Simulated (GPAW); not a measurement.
# Cu2O (Cuprite) (Pn-3m) in GPAW: further runs, part 2 of 2

GPAW 26.7.0. The steps go on from the part before.

## 3. Equation of state, PBEsol+D3

The input, run.py:

```python
from ase.calculators.mixing import SumCalculator
from ase.eos import EquationOfState
from ase.io import Trajectory, read
from ase.units import GPa
from dftd3.ase import DFTD3
from gpaw import GPAW, PW, setup_paths

setup_paths.insert(0, '.')

atoms = read('Cu2O.cif')

traj = Trajectory('eos.traj', 'w')
volumes, energies = [], []
for x in [0.94, 0.96, 0.98, 1.0, 1.02, 1.04, 1.06]:
    a = atoms.copy()
    a.set_cell(atoms.cell * x**(1 / 3), scale_atoms=True)
    calc = GPAW(mode=PW(800),
                xc='PBEsol',
                kpts={'size': (5, 5, 5), 'gamma': True},
                occupations={'name': 'fermi-dirac', 'width': 0.05},
                nbands=51,
                convergence={'density': 1e-05, 'energy': 1e-05},
                maxiter=150,
                txt=f'eos-{x:.2f}.txt')
    a.calc = SumCalculator([calc, DFTD3(method='pbesol', damping='d3zero')])
    energies.append(a.get_potential_energy())
    volumes.append(a.get_volume())
    p = -a.get_stress()[:3].mean() / GPa
    calc.write(f'eos-{x:.2f}.gpw')
    traj.write(a)
    print(f'{x:.2f} {volumes[-1]:10.4f} A^3 {energies[-1]:14.6f} eV {p:9.3f} GPa', flush=True)

v0, e0, B = EquationOfState(volumes, energies, eos='birchmurnaghan').fit()
print(f'V0 = {v0:.4f} A^3, E0 = {e0:.6f} eV, B0 = {B / GPa:.2f} GPa')
```

The input, Cu2O.cif:

```cif
data_Cu2O
_cell_length_a 4.26000000
_cell_length_b 4.26000000
_cell_length_c 4.26000000
_cell_angle_alpha 90.00000000
_cell_angle_beta 90.00000000
_cell_angle_gamma 90.00000000
_space_group_name_H-M_alt 'P1'
_space_group_name_Hall 'P 1'
_space_group_IT_number 1
loop_
_space_group_symop_operation_xyz
'x,y,z'
loop_
_atom_site_label
_atom_site_type_symbol
_atom_site_symmetry_multiplicity
_atom_site_Wyckoff_symbol
_atom_site_fract_x
_atom_site_fract_y
_atom_site_fract_z
_atom_site_occupancy
Cu1 Cu 1 a 0.7500000000 0.2500000000 0.7500000000 1
Cu2 Cu 1 a 0.7500000000 0.7500000000 0.2500000000 1
Cu3 Cu 1 a 0.2500000000 0.7500000000 0.7500000000 1
Cu4 Cu 1 a 0.2500000000 0.2500000000 0.2500000000 1
O1 O 1 a 0.5000000000 0.5000000000 0.5000000000 1
O2 O 1 a 0.0000000000 0.0000000000 0.0000000000 1
```

Potentials or basis: PAW data sets generated in the run's folder for this functional, pw.

The run is started by

```bash
$ gpaw-setup -f PBEsol Cu O
$ OMP_NUM_THREADS=1 python run.py
```

Log:

```text
__  _  _
 | _ |_)|_||  |
 |__||  | ||/\| - 26.7.0

Input parameters:
  mode=PW(ecut=800.0),
  convergence={'density': 1e-05, 'energy': 1e-05},
  kpts=MonkhorstPack(size=(5, 5, 5), gamma=True),
  maxiter=150,
  nbands=51,
  occupations=Occupations(name='fermi-dirac', width=0.05),
  xc=XC(name='PBEsol')

Diagonalizing LCAO Hamiltonian
Converting LCAO to pw mode
    .---------.
   /|         |
  / | Cu      |
 *  |         |
 |  |  O CuCu |
 |  .---------.
 | /Cu       /
 |/         /
 O---------*

Atoms  # Å, Bohr magnetons
|   | symbol |        x |        y |        z |    initial magnetic moments |
|---|--------|----------|----------|----------|-----------------------------|
| 0 |     Cu | 3.129778 | 1.043259 | 3.129778 | ( 0.0000,  0.0000,  0.0000) |
[... 180 lines left out ...]
|iter:   7| |  -29.873642 | -5.83 | -3.18 |
|iter:   8| |  -29.873654c| -5.84 | -3.68 |
|iter:   9| |  -29.873646c| -6.40 | -4.07 |
|iter:  10| |  -29.873646c| -8.46c| -4.59 |
|iter:  11| |  -29.873646c| -7.43c| -4.75 |
|iter:  12| |  -29.873646c| -8.47c| -5.89c|

Converged in 12 steps
Energy contributions relative to reference atoms: (reference = -184005.855833)

Energy contributions:
  Kinetic:          -7.787110
  Coulomb:          -1.013590
  Zero:              0.802837
  External:          0.000000
  Xc:              -21.875765
  Entropy:          -0.000037
  Spinorbit:         0.000000
  ----------------------------
  Free energy:     -29.873665
  Extrapolated:    -29.873646

dipole moment: (-11.689253, -11.689253, -11.689253)  # |e|*Ang

Fermi level: 6.299
Eigenvalues  # (at kpt = [0.000, 0.000, 0.000])
| band index |      eig [eV] | occ [0-2] |
|------------|---------------|-----------|
|          0 |       -14.659 |     2.000 |
|        ... |               |           |
|         20 |         3.986 |     2.000 |
|         21 |         3.986 |     2.000 |
|         22 |         4.206 |     2.000 |
|         23 |         4.206 |     2.000 |
|         24 |         4.206 |     2.000 |
|         25 |         5.930 |     1.999 |
[... 8 lines left out ...]
|         34 |        15.393 |     0.000 |
|         35 |        15.393 |     0.000 |
|        ... |               |           |
|         50 |        29.897 |     0.000 |

Gap: 0.663 eV
Transition (v -> c):
  (s=0, k=0, n=27, [0.00, 0.00, 0.00]) -> (s=0, k=0, n=28, [0.00, 0.00, 0.00])
No difference between direct/indirect transitions

Stress tensor  # eV/Ang^3
|         x |         y |         z |
|-----------|-----------|-----------|
| -0.051324 |  0.000000 | -0.000000 |
|  0.000000 | -0.051324 |  0.000000 |
| -0.000000 |  0.000000 | -0.051324 |

# Writing to eos-0.94.gpw (mode='')
```

stdout:

```text
0.94    72.6702 A^3     -31.134287 eV     5.553 GPa
0.96    74.2164 A^3     -31.179057 eV     2.342 GPa
0.98    75.7626 A^3     -31.194389 eV    -0.507 GPa
1.00    77.3088 A^3     -31.183976 eV    -3.031 GPa
1.02    78.8550 A^3     -31.150252 eV    -5.272 GPa
1.04    80.4011 A^3     -31.095398 eV    -7.259 GPa
1.06    81.9473 A^3     -31.022995 eV    -9.015 GPa
V0 = 75.8761 A^3, E0 = -31.194578 eV, B0 = 131.30 GPa
```

Results:

```yaml
Equilibrium_volume: 12.65 Å³/atom
Bulk_modulus: 131 GPa
Pressure_derivative_of_the_bulk_modulus: 4.8
```

Energy against volume, from the lowest point:
```csv
volume (Å³/atom),energy (meV/atom)
12.112,10.02
12.369,2.56
12.627,0.00
12.885,1.73
13.142,7.35
13.400,16.48
13.658,28.54
```

Caveat: with these Cu and Au data sets, volumes or pressures lay over 1.5 % or 2 GPa off other programs in two to four cells of ten; the run has no spin polarisation.

## 4. Equation of state, OLYP+D3

Changes to run.py since step 3:

```diff
@@ -2,3 +2,4 @@
 from ase.eos import EquationOfState
-from ase.io import Trajectory, read
+from ase.io import Trajectory
+from ase.spacegroup import crystal
 from ase.units import GPa
@@ -9,3 +10,10 @@
 
-atoms = read('Cu2O.cif')
+# Cu 4b
+# O 2a
+atoms = crystal(['Cu', 'O'],
+                basis=[[0.75, 0.25, 0.75],
+                       [0.5, 0.5, 0.5]],
+                spacegroup=224, setting=1,  # Pn-3m
+                cellpar=[4.26, 4.26, 4.26, 90.0, 90.0, 90.0],
+                primitive_cell=True)
 
@@ -17,3 +25,3 @@
     calc = GPAW(mode=PW(800),
-                xc='PBEsol',
+                xc='GGA_X_OPTX+GGA_C_LYP',
                 kpts={'size': (5, 5, 5), 'gamma': True},
@@ -22,5 +30,6 @@
                 convergence={'density': 1e-05, 'energy': 1e-05},
+                eigensolver='davidson',
                 maxiter=150,
                 txt=f'eos-{x:.2f}.txt')
-    a.calc = SumCalculator([calc, DFTD3(method='pbesol', damping='d3zero')])
+    a.calc = SumCalculator([calc, DFTD3(method='olyp', damping='d3zero')])
     energies.append(a.get_potential_energy())
```

The run is started by

```bash
$ gpaw-setup -f GGA_X_OPTX+GGA_C_LYP Cu O
$ OMP_NUM_THREADS=1 python run.py
```

It converged, with:

- Equilibrium volume: 13.30 Å³/atom
- Bulk modulus: 109 GPa
- Pressure derivative of the bulk modulus: 4.5 (rough: it moves with the points fitted)

Energy against volume, from the lowest point:
```tsv
volume (Å³/atom)	energy (meV/atom)
12.112	42.40
12.369	24.91
12.627	12.42
12.885	4.33
13.142	0.28
13.400	0.00
13.658	2.75
```

Caveat: with these Cu and Au data sets, volumes or pressures lay over 1.5 % or 2 GPa off other programs in two to four cells of ten; the run has no spin polarisation.

## 5. Overview

| task | level | band path | band points | eigensolver | V0 of scaled cells (Å³/atom) | B0 (GPa) |
| --- | --- | --- | --- | --- | --- | --- |
| band structure | PBEsol | GXMGRX,MR | 100 | - | - | - |
| equation of state | PBEsol+D3 | - | - | - | 12.65 | 131 |
| equation of state | OLYP+D3 | - | - | davidson | 13.30 | 109 |

Alike in all rows: potentials or basis PAW data sets generated in the run's folder for this functional, pw; no spin polarisation; cell as given; k mesh 5 × 5 × 5; cutoff (eV) 800; smearing fermi-dirac 0.05 eV.

Caveats: with these Cu and Au data sets, volumes or pressures lay over 1.5 % or 2 GPa off other programs in two to four cells of ten; the run has no spin polarisation (some runs).

Absolute energies hang on the potentials; compare differences alone.

## 6. Comparison with measurements

Step 2. Against the measured gap of Cu2O, 2.17 eV (direct; quoted in “Importance of surface oxygen vacancies for ultrafast hot carrier relaxation and transport in Cu2O”, 2021, arxiv:2103.03167), the calculated 0.51 eV is off by -1.66 eV. So large a miss can be the level of theory's own, or it may mean another phase, state or a wrong row. The value is that of PBEsol, without temperature or zero-point motion. Semilocal functionals fall short of measured gaps as a rule.

Step 3. Measured bulk modulus of Cu2O: 112 GPa (quoted in “Phonons, Nature of Bonding and Their Relation to Anomalous Thermal Expansion Behavior of M2O (M=Au, Ag, Cu)”, 2013, arxiv:1311.4701). This calculation gives 131 GPa (+17.2 %). The fit is for a static lattice scaled at fixed shape and fixed fractional positions.

Step 4. Against the measured bulk modulus of Cu2O, 112 GPa (quoted in “Phonons, Nature of Bonding and Their Relation to Anomalous Thermal Expansion Behavior of M2O (M=Au, Ag, Cu)”, 2013, arxiv:1311.4701), the calculated 109 GPa is off by -3.1 %. The fit is for a static lattice scaled at fixed shape and fixed fractional positions.
